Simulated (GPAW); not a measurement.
# CoO (I4/mmm) in GPAW: a series of runs

Runs on CoO. Level: PBE. Tasks: relaxation of cell and atoms.

Program: GPAW 26.7.0. These are calculated values, not measurements. Logs are shortened: lines on timing, memory, paths and dates and some standing lists are left out, and cuts for length are marked. The log counts tension as positive stress, the text compression.

### 1 The structure

It takes space group I4/mmm (No. 139, tetragonal). The conventional cell has a = 3.016 Å, b = 3.016 Å, c = 4.215 Å, α = 90.00°, β = 90.00°, γ = 90.00°. Co (site symmetry 4/mmm) has 6 O at 2.11 to 2.13 Å as nearest neighbours. Around O (site symmetry 4/mmm) lie 6 Co at 2.11 to 2.13 Å.

### 2 Relaxation of cell and atoms, PBE, collinear spin, ferromagnetic start, target pressure 5 GPa, at which the enthalpy is minimised

run.py

```python
from ase import Atoms
from ase.filters import FrechetCellFilter
from ase.io import write
from ase.optimize import BFGS
from ase.units import GPa
from gpaw import GPAW, PW

atoms = Atoms(['Co', 'O'],
              cell=[[-1.50800044, 1.50800044, 2.10725036],
                    [1.50800044, -1.50800044, 2.10725036],
                    [1.50800044, 1.50800044, -2.10725036]],
              scaled_positions=[[0.0, 0.0, 0.0],
                                [0.5, 0.5, 0.0]],
              pbc=True)
atoms.set_initial_magnetic_moments([2.0, 0.0])

calc = GPAW(mode=PW(800),
            xc='PBE',
            kpts={'size': (9, 9, 9), 'gamma': True},
            occupations={'name': 'fermi-dirac', 'width': 0.05},
            nbands=17,
            convergence={'density': 1e-05, 'forces': 0.0001},
            maxiter=150,
            txt='gpaw.txt')
atoms.calc = calc
opt = BFGS(FrechetCellFilter(atoms, scalar_pressure=5 * GPa), trajectory='relax.traj', logfile='-')
done = opt.run(fmax=0.02, steps=60)
calc.write('gs.gpw')
write('result.traj', atoms)
print('Converged:', done)
print('Cell:', atoms.cell.cellpar().round(4))
print('Volume:', round(atoms.get_volume(), 4))
print(atoms.get_scaled_positions().round(5))
```

Potentials or basis: GPAW PAW data sets (gpaw-data 1.2.1), pw.

Run with:

```
$ OMP_NUM_THREADS=1 python run.py
```

gpaw.txt:

```text
__  _  _
 | _ |_)|_||  |
 |__||  | ||/\| - 26.7.0

Input parameters:
  mode=PW(ecut=800.0),
  convergence={'density': 1e-05, 'forces': 0.0001},
  kpts=MonkhorstPack(size=(9, 9, 9), gamma=True),
  maxiter=150,
  nbands=17,
  occupations=Occupations(name='fermi-dirac', width=0.05),
  xc=XC(name='PBE')

Diagonalizing LCAO Hamiltonian
Converting LCAO to pw mode

       O

       Co

Atoms  # Å, Bohr magnetons
|   | symbol |        x |        y |        z |    initial magnetic moments |
|---|--------|----------|----------|----------|-----------------------------|
| 0 |     Co | 0.000000 | 0.000000 | 0.000000 | ( 0.0000,  0.0000,  2.0000) |
| 1 |      O | 0.000000 | 0.000000 | 2.107250 | ( 0.0000,  0.0000,  0.0000) |

Unit cell  # Å
| periodic |         x |         y |         z |  lengths |     angles |
|----------|-----------|-----------|-----------|----------|------------|
|      yes | -1.508000 |  1.508000 |  2.107250 | 2.998105 | 119.604700 |
|      yes |  1.508000 | -1.508000 |  2.107250 | 2.998105 | 119.604700 |
|      yes |  1.508000 |  1.508000 | -2.107250 | 2.998105 |  90.686055 |

Number of symmetries: 16
Symmetry operations  # r_c * U_cc + t_c -> r_c
|    | kind |            matrix            |
|----|------|------------------------------|
|  0 |  σ   |  1, 1, 1,  0, 0,-1,  0,-1, 0 |
|  1 |  C4  |  1, 1, 1,  0, 0,-1, -1, 0, 0 |
|  2 |  E   |  1, 0, 0,  0, 1, 0,  0, 0, 1 |
|  3 |  σ   |  1, 0, 0,  0, 1, 0, -1,-1,-1 |
|  4 |  σ   |  0, 1, 0,  1, 0, 0,  0, 0, 1 |
|  5 |  C2  |  0, 1, 0,  1, 0, 0, -1,-1,-1 |
|  6 |  C2  |  0, 0, 1, -1,-1,-1,  1, 0, 0 |
|  7 |  S4  |  0, 0, 1, -1,-1,-1,  0, 1, 0 |
|  8 |  C4  |  0, 0,-1,  1, 1, 1,  0,-1, 0 |
|  9 |  σ   |  0, 0,-1,  1, 1, 1, -1, 0, 0 |
| 10 |  σ   |  0,-1, 0, -1, 0, 0,  1, 1, 1 |
| 11 |  C2  |  0,-1, 0, -1, 0, 0,  0, 0,-1 |
| 12 |  C2  | -1, 0, 0,  0,-1, 0,  1, 1, 1 |
| 13 |  i   | -1, 0, 0,  0,-1, 0,  0, 0,-1 |
| 14 |  S4  | -1,-1,-1,  0, 0, 1,  1, 0, 0 |
| 15 |  C2  | -1,-1,-1,  0, 0, 1,  0, 1, 0 |
[... 200 lines left out ...]
No gap
No difference between direct/indirect transitions

Stress tensor  # eV/Ang^3
|         x |         y |         z |
|-----------|-----------|-----------|
| -0.001343 |  0.000000 |  0.000000 |
|  0.000000 | -0.001343 |  0.000000 |
|  0.000000 |  0.000000 | -0.002561 |

Forces  # eV/Ang
|       x |       y |       z |
|---------|---------|---------|
| 0.00000 | 0.00000 | 0.00000 |  # Co   0
| 0.00000 | 0.00000 | 0.00000 |  # O    1

Interpolating wave functions to new cell

       O

       Co

Atoms  # Å, Bohr magnetons
|   | symbol |        x |        y |        z |    initial magnetic moments |
|---|--------|----------|----------|----------|-----------------------------|
| 0 |     Co | 0.000000 | 0.000000 | 0.000000 | ( 0.0000,  0.0000,  2.4975) |
| 1 |      O | 0.000000 | 0.000000 | 2.103122 | ( 0.0000,  0.0000,  0.2250) |

Unit cell  # Å
| periodic |         x |         y |         z |  lengths |     angles |
|----------|-----------|-----------|-----------|----------|------------|
|      yes | -1.504921 |  1.504921 |  2.103122 | 2.992105 | 119.607446 |
|      yes |  1.504921 | -1.504921 |  2.103122 | 2.992105 | 119.607446 |
|      yes |  1.504921 |  1.504921 | -2.103122 | 2.992105 |  90.681279 |

Number of symmetries: 16
Symmetry operations  # r_c * U_cc + t_c -> r_c
|    | kind |            matrix            |
|----|------|------------------------------|
|  0 |  σ   |  1, 1, 1,  0, 0,-1,  0,-1, 0 |
|  1 |  C4  |  1, 1, 1,  0, 0,-1, -1, 0, 0 |
|  2 |  E   |  1, 0, 0,  0, 1, 0,  0, 0, 1 |
|  3 |  σ   |  1, 0, 0,  0, 1, 0, -1,-1,-1 |
|  4 |  σ   |  0, 1, 0,  1, 0, 0,  0, 0, 1 |
|  5 |  C2  |  0, 1, 0,  1, 0, 0, -1,-1,-1 |
|  6 |  C2  |  0, 0, 1, -1,-1,-1,  1, 0, 0 |
|  7 |  S4  |  0, 0, 1, -1,-1,-1,  0, 1, 0 |
|  8 |  C4  |  0, 0,-1,  1, 1, 1,  0,-1, 0 |
|  9 |  σ   |  0, 0,-1,  1, 1, 1, -1, 0, 0 |
| 10 |  σ   |  0,-1, 0, -1, 0, 0,  1, 1, 1 |
| 11 |  C2  |  0,-1, 0, -1, 0, 0,  0, 0,-1 |
| 12 |  C2  | -1, 0, 0,  0,-1, 0,  1, 1, 1 |
| 13 |  i   | -1, 0, 0,  0,-1, 0,  0, 0,-1 |
| 14 |  S4  | -1,-1,-1,  0, 0, 1,  1, 0, 0 |
| 15 |  C2  | -1,-1,-1,  0, 0, 1,  0, 1, 0 |
[... 197 lines left out ...]
No gap
No difference between direct/indirect transitions

Stress tensor  # eV/Ang^3
|         x |         y |         z |
|-----------|-----------|-----------|
| -0.007472 |  0.000000 | -0.000000 |
|  0.000000 | -0.007472 |  0.000000 |
| -0.000000 |  0.000000 | -0.009075 |

Forces  # eV/Ang
|       x |        y |        z |
|---------|----------|----------|
| 0.00000 | -0.00000 | -0.00000 |  # Co   0
| 0.00000 |  0.00000 | -0.00000 |  # O    1

Interpolating wave functions to new cell

       O

       Co

Atoms  # Å, Bohr magnetons
|   | symbol |        x |         y |         z |    initial magnetic moments |
|---|--------|----------|-----------|-----------|-----------------------------|
| 0 |     Co | 0.000000 | -0.000000 | -0.000000 | ( 0.0000,  0.0000,  2.4838) |
| 1 |      O | 0.000000 |  0.000000 |  2.088566 | ( 0.0000,  0.0000,  0.2216) |

Unit cell  # Å
| periodic |         x |         y |         z |  lengths |     angles |
|----------|-----------|-----------|-----------|----------|------------|
|      yes | -1.493753 |  1.493753 |  2.088566 | 2.970640 | 119.624015 |
|      yes |  1.493753 | -1.493753 |  2.088566 | 2.970640 | 119.624015 |
|      yes |  1.493753 |  1.493753 | -2.088566 | 2.970640 |  90.652468 |
[... 218 lines left out ...]
No gap
No difference between direct/indirect transitions

Stress tensor  # eV/Ang^3
|         x |         y |         z |
|-----------|-----------|-----------|
| -0.030822 |  0.000000 |  0.000000 |
|  0.000000 | -0.030822 |  0.000000 |
|  0.000000 |  0.000000 | -0.034726 |

Forces  # eV/Ang
|       x |        y |       z |
|---------|----------|---------|
| 0.00000 |  0.00000 | 0.00000 |  # Co   0
| 0.00000 | -0.00000 | 0.00000 |  # O    1

Interpolating wave functions to new cell

       O

       Co

Atoms  # Å, Bohr magnetons
|   | symbol |        x |         y |         z |    initial magnetic moments |
|---|--------|----------|-----------|-----------|-----------------------------|
| 0 |     Co | 0.000000 | -0.000000 | -0.000000 | ( 0.0000,  0.0000,  2.4350) |
| 1 |      O | 0.000000 | -0.000000 |  2.089415 | ( 0.0000,  0.0000,  0.2106) |

Unit cell  # Å
| periodic |         x |         y |         z |  lengths |     angles |
|----------|-----------|-----------|-----------|----------|------------|
|      yes | -1.494005 |  1.494005 |  2.089415 | 2.971491 | 119.631846 |
|      yes |  1.494005 | -1.494005 |  2.089415 | 2.971491 | 119.631846 |
|      yes |  1.494005 |  1.494005 | -2.089415 | 2.971491 |  90.638853 |
[... 467 lines left out ...]
No gap
No difference between direct/indirect transitions

Stress tensor  # eV/Ang^3
|         x |         y |         z |
|-----------|-----------|-----------|
| -0.029330 |  0.000000 |  0.000000 |
|  0.000000 | -0.029330 |  0.000000 |
|  0.000000 |  0.000000 | -0.032789 |

Forces  # eV/Ang
|       x |       y |       z |
|---------|---------|---------|
| 0.00000 | 0.00000 | 0.00000 |  # Co   0
| 0.00000 | 0.00000 | 0.00000 |  # O    1

# Writing to gs.gpw (mode='')
```

Wall time 5.7 min (1 thread of Arm Neoverse N1, shared host); peak memory 0.34 GiB.

Results:

```yaml
Free_energy: -14.4733 eV
Relaxed_volume: 9.33 Å³/atom
Relaxed_cell: a = 2.972 Å, b = 2.972 Å, c = 2.972 Å, α = 119.65°, β = 119.65°, γ = 90.60°
Space_group_after_relaxing_to_0.05_Å: I4/mmm (No. 139)
Energy_change_on_relaxing_the_enthalpy_is_what_falls: +4.3 meV/atom
Ionic_steps: 5
Pressure_after_relaxing: 4.9 GPa
Band_gap_on_the_k_mesh: none (metal or under the smearing width)
Net_moment: 2.80 μB per cell
Site_moments: Co +2.44; O +0.21 μB
```

The path:
```
step  energy change (eV)  largest force (eV/Å)  pressure (GPa)  volume (Å³)
   1              0.0000                0.0000            0.28        19.17
   2              0.0008                0.0000            1.28        19.05
   3              0.0095                0.0000            5.15        18.64
   4              0.0090                0.0000            5.00        18.65
   5              0.0087                0.0000            4.88        18.67
```

Final structure:
```
CELL_PARAMETERS angstrom
-1.49396 1.49396 2.09077
1.49396 -1.49396 2.09077
1.49396 1.49396 -2.09077
ATOMIC_POSITIONS crystal
Co 0.00000 0.00000 0.00000
O 0.50000 0.50000 0.00000
```

Levels at points of the mesh, in eV from the Fermi level:
Spin up:
```csv
k point,band 6,band 7,band 8,band 9,band 10,band 11,band 12,band 13
"(0.00, 0.00, 0.00)",-3.26,-3.13,-3.13,-3.03,1.03,16.88,18.22,18.22
```
Spin down:
```
           k point  band 3  band 4  band 5  band 6  band 7  band 8  band 9  band 10
(0.00, 0.00, 0.00)   -2.88   -2.88   -1.21   -1.21   -1.17   -0.01    0.02     1.55
```

Caveat: each step starts from the last one's moments, so a moment once lost doesn't come back; the real-space grid changes only in steps as the cell moves; a cell with one magnetic atom can't hold antiferromagnetic order, which such compounds often take; semilocal functionals often make such compounds metallic where correlation or magnetic order opens a gap, which also shifts bond lengths.

### 3 Relaxation of cell and atoms, PBE, collinear spin, ferromagnetic start, target pressure 10 GPa, at which the enthalpy is minimised

run.py

```python
from ase.filters import FrechetCellFilter
from ase.io import read, write
from ase.optimize import BFGS
from ase.units import GPa
from gpaw import GPAW, PW

atoms = read('CoO.xyz')
atoms.set_initial_magnetic_moments([2.0, 0.0])

calc = GPAW(mode=PW(800),
            xc='PBE',
            kpts={'size': (9, 9, 9), 'gamma': True},
            occupations={'name': 'fermi-dirac', 'width': 0.05},
            nbands=17,
            convergence={'density': 1e-05, 'forces': 0.0001},
            maxiter=150,
            txt='gpaw.txt')
atoms.calc = calc
opt = BFGS(FrechetCellFilter(atoms, scalar_pressure=10 * GPa), trajectory='relax.traj', logfile='-')
done = opt.run(fmax=0.02, steps=60)
calc.write('gs.gpw')
write('result.traj', atoms)
print('Converged:', done)
print('Cell:', atoms.cell.cellpar().round(4))
print('Volume:', round(atoms.get_volume(), 4))
print(atoms.get_scaled_positions().round(5))
```

CoO.xyz

```xyz
2
Lattice="-1.5080004400 1.5080004400 2.1072503600 1.5080004400 -1.5080004400 2.1072503600 1.5080004400 1.5080004400 -2.1072503600" Properties=species:S:1:pos:R:3 pbc="T T T"
Co     0.0000000000      0.0000000000      0.0000000000
O      0.0000000000      0.0000000000      2.1072503600
```

Potentials or basis: GPAW PAW data sets (gpaw-data 1.2.1), pw.

Run with:

```
$ OMP_NUM_THREADS=1 python run.py
```

Wall time 6.8 min (1 thread of Arm Neoverse N1, shared host); peak memory 0.33 GiB.

The run converged. Its results:

| Quantity | Value |
| --- | --- |
| Free energy | -14.4507 eV |
| Relaxed volume | 9.10 Å³/atom |
| Relaxed cell | a = 2.953 Å, b = 2.953 Å, c = 2.953 Å, α = 120.04°, β = 120.04°, γ = 89.94° |
| Space group after relaxing (to 0.05 Å) | Fm-3m (No. 225) |
| Energy change on relaxing (the enthalpy is what falls) | +15.2 meV/atom |
| Ionic steps | 6 |
| Pressure after relaxing | 10.1 GPa |
| Band gap on the k mesh | none (metal or under the smearing width) |
| Net moment | 2.74 μB per cell |
| Site moments | Co +2.39; O +0.20 μB |

Step by step:
```tsv
step	energy change (eV)	largest force (eV/Å)	pressure (GPa)	volume (Å³)
1	0.0000	0.0000	0.28	19.17
2	0.0024	0.0000	2.37	18.93
3	0.0349	0.0000	10.86	18.13
4	0.0299	0.0000	9.94	18.21
5	0.0299	0.0000	9.93	18.21
6	0.0304	0.0000	10.07	18.19
```

Final structure:
```
Co O
1.0
    -1.47550    1.47550    2.08904
     1.47550   -1.47550    2.08904
     1.47550    1.47550   -2.08904
Co O
1 1
Direct
  0.00000 0.00000 0.00000
  0.50000 0.50000 0.00000
```

Levels at points of the mesh, in eV from the Fermi level:
Spin up:
| k point | band 5 | band 6 | band 7 | band 8 | band 9 | band 10 | band 11 | band 12 | band 13 |
| --- | --- | --- | --- | --- | --- | --- | --- | --- | --- |
| (0.00, 0.00, 0.00) | -3.26 | -3.25 | -3.13 | -3.11 | -3.11 | 1.18 | 16.96 | 18.44 | 18.45 |
Spin down:
| k point | band 4 | band 5 | band 6 | band 7 | band 8 | band 9 |
| --- | --- | --- | --- | --- | --- | --- |
| (0.00, 0.00, 0.00) | -3.03 | -1.26 | -1.26 | -1.26 | -0.04 | -0.04 |

Caveat: each step starts from the last one's moments, so a moment once lost doesn't come back; the real-space grid changes only in steps as the cell moves; a cell with one magnetic atom can't hold antiferromagnetic order, which such compounds often take; semilocal functionals often make such compounds metallic where correlation or magnetic order opens a gap, which also shifts bond lengths.
